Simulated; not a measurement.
**Al₂O₃ (R-3), ideal shear of a crystal plane**

Theory: DFT r2SCAN, scalar-relativistic, plane waves, PAW. The runs took a 500 eV cutoff, a Γ-centred 6×6×3 mesh and Gaussian smearing (0.05 eV). No spin polarisation. Energies are free energies at this smearing, counted from the undisturbed cell; pressure is positive in compression.

Reference structure (relaxed at this level; this form isn't the usual structure):

```
Al O
1.0
    -4.80185    0.00000    0.00000
    -2.40092   -4.15852    0.00000
    -2.40092   -1.38617    8.93689
Al O
8 12
Direct
  0.50000 0.50000 0.18115
  0.00000 0.00000 0.68115
  0.25000 0.25000 0.93115
  0.75000 0.75000 0.43115
  0.15337 0.15337 0.22103
  0.65337 0.65337 0.72103
  0.34663 0.34663 0.64127
  0.84663 0.84663 0.14127
  0.99539 0.60833 0.79341
  0.49539 0.10833 0.29341
  0.89167 0.21598 0.06889
  0.39167 0.71598 0.56889
  0.21598 0.50461 0.06889
  0.71598 0.00461 0.56889
  0.28402 0.99539 0.79341
  0.78402 0.49539 0.29341
  0.60833 0.28402 0.79341
  0.10833 0.78402 0.29341
  0.50461 0.89167 0.06889
  0.00461 0.39167 0.56889
```

The cut lies on the cell's a–b face, a (0 0 -1) plane (indices in the standard cell, whose axes needn't be the Cartesian ones shown) of area 19.97 Å², between layers 1.23 Å apart. Vector c is tilted by f times 1·a + 1·b (length 8.317 Å) with the atoms' Cartesian places fixed: one unrelaxed fault a cell. The traction is dγ/du, the slope of γ against the slip u in Å.

| f | γ (mJ/m²) | traction (GPa) |
| --- | --- | --- |
| 0.0000 | 0 | 0.0 |
| 0.0833 | 1412 | 38.6 |
| 0.1667 | 3714 | 15.0 |
| 0.2500 | 4213 | 10.2 |
| 0.3333 | 4838 | 0.0 |
| 0.4167 | 4174 | -12.4 |
| 0.5000 | 3468 | -13.1 |
| 0.5833 | 2242 | -15.4 |
| 0.6667 | 1776 | 0.0 |
| 0.7500 | 2331 | 19.8 |
| 0.8333 | 3684 | -0.8 |
| 0.9167 | 1498 | -41.8 |

Read off the first barrier and the stress needed to climb it, and compare with Frenkel's sinusoid.

The first sampled maximum lies at f = 0.333, a slip of 2.77 Å, with γ ≈ 4838 mJ/m², which stands in for the unstable fault energy γ_us, and the steepest sampled slope before it is 38.6 GPa. A sinusoid γ = γ_us sin²(πu/λ) with its maximum there has λ = 5.54 Å and a largest slope πγ_us/λ = 27.4 GPa (1 mJ/m² per Å = 0.01 GPa). The stand-in is too high: a rotation axis of order three or more passes through this point, so the curvature is the same in every direction of the plane and the point is a peak of the γ-surface, which slip goes round.

Is there a metastable fault on this line?

The samples dip to a local minimum of 1776 mJ/m² at f = 0.667. If it survives relaxation and slip across the line, it is a planar fault that lets a dislocation split into partials, more widely the lower its energy (an antiphase boundary, where the slip puts unlike atoms in each other's places).

The cut is rigid; relaxing the faces lowers these energies and usually the stresses.

Cost: 12 runs of about 21 core-minutes in all, on Intel Xeon Platinum 8375C (Ice Lake) (shared hosts).